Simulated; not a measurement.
# CuAgO2: the cost of one run

Computed with an electronic-structure code (DFT PBEsol+U (U_eff = 1 eV on Cu d), plane waves, PAW, unless a step's input says otherwise).

### Step 1. Starting point

It takes space group C2/m (No. 12, monoclinic). The conventional cell has a = 6.076 Å, b = 2.809 Å, c = 5.873 Å, α = 90.00°, β = 107.99°, γ = 90.00°. Cu (site symmetry 2/m) has 4 O at 1.87 Å as nearest neighbours. Around Ag (site symmetry 2/m) lie 2 O at 2.21 Å. O (site symmetry m) has 2 Cu at 1.87 Å and 1 Ag at 2.21 Å as nearest neighbours.

Structure file:

```xyz
8
Lattice="3.0378 -1.4044 0.0000 6.0756 2.8088 0.0000 -1.8135 0.0000 5.5858" Properties=species:S:1:pos:R:3 pbc="T T T"
Cu    2.1310    0.0000    2.7929
Ag    0.0000    0.0000    0.0000
O    -0.3824    0.0000    3.9045
O     4.6445    0.0000    1.6813
Cu    5.1688    1.4044    2.7929
Ag    3.0378    1.4044    0.0000
O     2.6554    1.4044    3.9045
O     7.6823    1.4044    1.6813
```

### Step 2. Ferromagnetic start, free, symmetry kept, no search

Contents of input.yaml:

```yaml
crystal:
  lattice:
    - [3.03780056, -1.40440026, 0.0]
    - [6.07560112, 2.80880052, 0.0]
    - [-1.81353033, 0.0, 5.58578103]
  atoms:
    - { symbol: Cu, position: [0.5, 0.25, 0.5], spin: 2.0 }
    - { symbol: Ag, position: [0.0, 0.0, 0.0] }
    - { symbol: O, position: [0.1457, 0.07285, 0.699] }
    - { symbol: O, position: [0.8543, 0.42715, 0.301] }
    - { symbol: Cu, position: [0.5, 0.75, 0.5], spin: 2.0 }
    - { symbol: Ag, position: [0.0, 0.5, 0.0] }
    - { symbol: O, position: [0.1457, 0.57285, 0.699] }
    - { symbol: O, position: [0.8543, 0.92715, 0.301] }
basis:
  ecutwfc: 420
  ecutrho_ratio: 4
kpoints:
  mp_grid: { grid: [7, 4, 4] }
hamiltonian:
  xc: pbesol
  hubbard:
    sites: [{ site: 0, l: d, u_eff: 1.0 }, { site: 4, l: d, u_eff: 1.0 }]
scf:
  occupations: { method: gaussian, width: 0.05 }
  lower_state_search: "off"
  max_iter: 150
output:
  forces: true
  stress: true
  eigenvalues: true
  populations: true
  hubbard: { sites: [{ site: 0, l: d }, { site: 4, l: d }] }
magnetization:
  spin_polarized: true
```

On the command line:

```console
> dft run input.yaml --threads 4 --pin off --max-ram 6144MiB --backend cpu --events-out ev --progress --plain --runs-dir out
```

What time and memory should one allow on 4 threads of Arm Neoverse N1, shared host?

About 39 s, with a peak of 0.92 GiB.
